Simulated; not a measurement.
All numbers below come from DFT PBE, scalar-relativistic, plane waves, PAW. All cells share a 420 eV cutoff and Γ-centred k meshes spaced at most about 0.3 Å⁻¹ (about 0.25 or finer for metals, 2π included). No spin polarisation.

Each guess is relaxed in cell and atoms at zero pressure, on a coarse mesh first where it starts far from rest and then on a converged one. The steps can't lower the symmetry of the start, but it can rise. Energies are static (0 K, no zero-point motion).

Two unrelaxed guesses for BPd3:

Guess 1.

```cif
data_structure
_symmetry_space_group_name_H-M 'P4/mmm'
_symmetry_Int_Tables_number 123
_cell_length_a 4.2464
_cell_length_b 4.2464
_cell_length_c 2.9843
_cell_angle_alpha 90.000
_cell_angle_beta 90.000
_cell_angle_gamma 90.000
_cell_volume 53.81
loop_
_atom_site_label
_atom_site_type_symbol
_atom_site_symmetry_multiplicity
_atom_site_Wyckoff_symbol
_atom_site_fract_x
_atom_site_fract_y
_atom_site_fract_z
_atom_site_occupancy
B1 B 1 a 0.00000 0.00000 0.00000 1
Pd1 Pd 1 c 0.50000 0.50000 0.00000 1
Pd2 Pd 2 e 0.50000 0.00000 0.50000 1
```

Guess 2.

```cif
data_structure
_symmetry_space_group_name_H-M 'Pm-3m'
_symmetry_Int_Tables_number 221
_cell_length_a 3.7197
_cell_length_b 3.7197
_cell_length_c 3.7197
_cell_angle_alpha 90.000
_cell_angle_beta 90.000
_cell_angle_gamma 90.000
_cell_volume 51.47
loop_
_atom_site_label
_atom_site_type_symbol
_atom_site_symmetry_multiplicity
_atom_site_Wyckoff_symbol
_atom_site_fract_x
_atom_site_fract_y
_atom_site_fract_z
_atom_site_occupancy
B1 B 1 a 0.00000 0.00000 0.00000 1
Pd1 Pd 3 c 0.50000 0.50000 0.00000 1
```

**Question.** Do they relax into the same structure? If not, which is lower?

**Answer.** No. Guess 2 ends lower, by 28 meV/atom. Guess 1: P4/mmm at 13.5 Å³/atom → P4/mmm at 13.5 Å³/atom; Guess 2: Pm-3m at 12.9 Å³/atom → Pm-3m (Cu3Au (L1_2) type) at 13.4 Å³/atom. Counting Pd atoms around B (those within 1.25 times the shortest such distance or 1.15 times the sum of covalent radii; a plus sign parts nearer from farther groups; the shortest distance is added where it is long for a bond), the end of guess 1 has B 8+4 and the end of guess 2 has B 12 from 2.7 Å. End of guess 1. Conventional cell: a = 4.327 Å, c = 2.882 Å. Around B lie 8 Pd at 2.60 Å, 2 B at 2.88 Å and 4 Pd at 3.06 Å; Pd on a site of symmetry 4/mmm has 8 Pd at 2.60 Å, 2 Pd at 2.88 Å and 4 B at 3.06 Å; Pd on a site of symmetry mmm is surrounded by 4 B at 2.60 Å, 4 Pd at 2.60 Å, 2 Pd at 2.88 Å and 4 Pd at 3.06 Å. End of guess 2. Conventional cell: a = 3.771 Å. Around B lie 12 Pd at 2.67 Å; around Pd lie 4 B at 2.67 Å and 8 Pd at 2.67 Å.

Ends held by symmetry can be saddle points. Neither end is the lowest form computed: that has space group Pnma (No. 62), is reached from a cell as deposited in COD and lies 0.69 eV/atom below the better end. Even the lowest of the cells shown lies +0.43 eV/atom against the elements. For metals, differences of a few meV/atom aren't resolved. Some structure types and database cells were kept out of the candidates from the start, so a known form may be missing.
